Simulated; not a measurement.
# Levels at Γ against strain in AgBr

```
CELL_PARAMETERS angstrom
0.00000 2.88605 2.88605
2.88605 0.00000 2.88605
2.88605 2.88605 0.00000
ATOMIC_POSITIONS crystal
Ag 0.50000 0.50000 0.50000
Br 0.00000 0.00000 0.00000
```

Atom numbers follow the list: Ag1, Br2.

The cell comes from COD entry 9011682, which wasn't checked; take it as a given geometry.

The calculation used DFT, LDA, all-electron LAPW, scalar-relativistic.

Sampling and basis: a Γ-centred 7×7×7 k mesh, Fermi–Dirac smearing of 0.03 eV, basis error target 0.5 meV/atom, no spin polarisation.

The strain is applied along the Cartesian axes of the cell as listed (the other components stay zero). Fractional coordinates are held (clamped ions).

The valence-band top of this crystal doesn't lie at Γ but 1.87 eV above the top filled level there.

Only quantities that a quadratic follows smoothly over the whole series are listed; rougher ones are left out.

```
    εzz  direct gap at Γ, from the mean of the top three filled levels (eV)  singlet less doublet of the top filled triplet at Γ (eV)
-0.0300                                                               2.369                                                    -0.124
-0.0200                                                               2.327                                                    -0.081
-0.0100                                                               2.289                                                    -0.039
 0.0000                                                               2.254                                                     0.000
 0.0100                                                               2.222                                                     0.037
 0.0300                                                               2.167                                                     0.104
```

**Question.** Fit the series and give the slopes at zero strain.

**Answer.** Least-squares fits y = p0 + p1 x + p2 x² to the rows give direct gap at Γ, from the mean of the top three filled levels (eV): p1 = -3.36, p2 = 16; singlet less doublet of the top filled triplet at Γ (eV): p1 = 3.8, p2 = -11. Without spin–orbit coupling the singlet lies 3b(εzz − εxx) above the doublet in the usual convention, so the shear deformation potential is b = 1.27 eV.

**Question.** One run, at εzz = 0.0200, is withheld. Predict its row.

**Answer.** The fits give 2.193, 0.072; the run gave 2.193, 0.072.

Run times: 7 timed runs behind this (inputs of 2 atoms) needed 11 to 20 s of wall time each (median 11 s), on one thread of Arm Neoverse V2. Launch command: `dft run input.yaml --threads 1 --pin off --max-ram 3072MiB --backend cpu --events-out ev --progress --plain --runs-dir out`. The hosts were shared with other jobs. The program was a development build.
